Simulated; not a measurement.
MgSi under changes of volume

One of the cells (19.260 Å³/atom); the others are scaled copies at fixed shape and fractional positions:

```xyz
4
Lattice="4.4447 0.0000 0.0000 0.0000 3.6177 0.0000 -1.8315 0.0000 4.7911" Properties=species:S:1:pos:R:3 pbc="T T T"
Si    2.3450    2.7133    4.0574
Si    0.2683    0.9044    0.7337
Mg    0.2015    0.9044    3.4329
Mg    2.4118    2.7133    1.3582
```

The cell comes from a database or a generator and needn't be the stable form of this composition.

```yaml
Program: an electronic-structure code
Functional: PBEsol
Potentials_or_basis: all-electron LAPW, scalar-relativistic
Cutoff: 209 eV (chosen from the basis error)
Basis_error_allowed: 0.001 eV/atom
k_mesh: 7 × 7 × 6
Occupations: fermi-dirac, width 0.05 eV
Spin: no spin polarisation
```

| volume (Å³/atom) | energy over the lowest point (meV/atom) | pressure (GPa) | largest force (eV/Å) |
| --- | --- | --- | --- |
| 18.104 | 7.93 | 3.3 | 0.242 |
| 18.489 | 2.09 | 1.6 | 0.156 |
| 18.875 | 0.00 | 0.2 | 0.093 |
| 19.260 | 1.30 | -1.2 | 0.088 |
| 19.645 | ? | ? | ? |
| 20.030 | 12.74 | -3.5 | 0.194 |
| 20.415 | 22.31 | -4.4 | 0.253 |

**Question.** What does the run at 19.645 Å³/atom give?

**Answer.** Energy over the lowest point 5.65 meV/atom; pressure -2.4 GPa; largest force 0.135 eV/Å.

Worked out: A Birch-Murnaghan fit of order 3 (a polynomial in V^(-2/3)) to the other rows has its minimum at 18.91 Å³/atom with B0 = V·E''(V) = 68 GPa and B' = 4.1 at fixed shape and positions, which overstates the stiffness. It gives 5.65 meV/atom at 19.645 Å³/atom, against the run's 5.65, and -dE/dV = -2.4 GPa, against -2.4.

Energies are extrapolated to zero smearing.

Run times: 7 timed runs behind this (PBEsol single point; inputs of 4 atoms) took 13 to 16 s of wall time each (median 14 s), on 2 threads of AMD EPYC 7R43 (Zen 3). Launch command: `dft run input.yaml --threads 2 --pin off --max-ram 8192MiB --backend cpu --events-out ev --progress --plain --runs-dir out`. The hosts were shared, so the times are rough. The program was a development build.
